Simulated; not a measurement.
# ZrCu5: a single-point run

The task is a single-point run on ZrCu5. The structure is shown as the input types it.

The COD entry's cell or inner coordinates are ideal or old and differ from later refinements, so a difference from it is no clean test against experiment.

Method: DFT, PBE, all-electron LAPW, scalar-relativistic.

## Step 1: The structure to begin with

Symmetry: F-43m, No. 216, cubic system. Conventional cell: a = 6.870 Å, b = 6.870 Å, c = 6.870 Å, α = 90.00°, β = 90.00°, γ = 90.00°. Around Zr (site symmetry -43m) lie 16 Cu at 2.85 to 2.97 Å. Cu (site symmetry -43m) is surrounded by 12 Cu at 2.85 Å and 4 Zr at 2.97 Å. Cu (site symmetry 3m) is surrounded by 6 Cu at 2.43 Å.

Coordinates:

```cif
data_structure
_symmetry_space_group_name_H-M 'F-43m'
_symmetry_Int_Tables_number 216
_cell_length_a 6.8700
_cell_length_b 6.8700
_cell_length_c 6.8700
_cell_angle_alpha 90.000
_cell_angle_beta 90.000
_cell_angle_gamma 90.000
_cell_volume 324.24
loop_
_atom_site_label
_atom_site_type_symbol
_atom_site_symmetry_multiplicity
_atom_site_Wyckoff_symbol
_atom_site_fract_x
_atom_site_fract_y
_atom_site_fract_z
_atom_site_occupancy
Zr1 Zr 4 a 0.00000 0.00000 0.00000 1
Cu1 Cu 4 c 0.25000 0.25000 0.25000 1
Cu2 Cu 16 e 0.12500 0.37500 0.87500 1
```

## Step 2: The run

The input, input.yaml:

```yaml
crystal:
  lattice:
    - [0.0, 3.435, 3.435]
    - [3.435, 0.0, 3.435]
    - [3.435, 3.435, 0.0]
  atoms:
    - { symbol: Zr, position: [0.0, 0.0, 0.0] }
    - { symbol: Cu, position: [0.75, 0.75, 0.75] }
    - { symbol: Cu, position: [0.375, 0.875, 0.375] }
    - { symbol: Cu, position: [0.375, 0.375, 0.875] }
    - { symbol: Cu, position: [0.375, 0.375, 0.375] }
    - { symbol: Cu, position: [0.875, 0.375, 0.375] }
kpoints:
  mp_grid: { grid: [7, 7, 7] }
  band_path:
    path:
      - [0.0, 0.0, 0.0]
      - [-0.5, -0.5, 0.0]
      - [-0.375, -0.375, 0.25]
      - [-0.375, 0.0, 0.375]
      - [0.0, 0.0, 0.0]
      - [0.0, 0.0, 0.5]
      - [-0.5, -0.25, 0.25]
      - [-0.5, -0.5, 0.0]
    npoints: 14
scf:
  occupations: { method: methfessel_paxton, width: 1.0 }
  max_iter: 75
hamiltonian:
  xc: pbe
  pseudopotentials: { kind: all_electron, lapw: { basis_error: 0.0005 } }
output:
  forces: true
  stress: true
  eigenvalues: true
  populations: true
```

Command:

```bash
$ dft run input.yaml --threads 2 --pin off --max-ram 6144MiB --backend cpu --events-out ev --progress --plain --runs-dir out
```

Q: Will this input give a usable result? If not, why, and what should change?

The program finished normally. Convergence says nothing about whether the input makes sense.

Look at the input: scf.occupations.method is methfessel_paxton; scf.occupations.width is 1.0. Occupations are smeared over electronvolts, wider than many features of the bands.

The test: set scf.occupations.method to fermi_dirac and scf.occupations.width to 0.08.

Cost: of two timed runs behind this (inputs of 6 atoms), the shorter took 2.5 min of wall time and the longer 3 min, on 2 threads of Arm Neoverse V1. The hosts were shared, so the times are rough. The program was a development build.
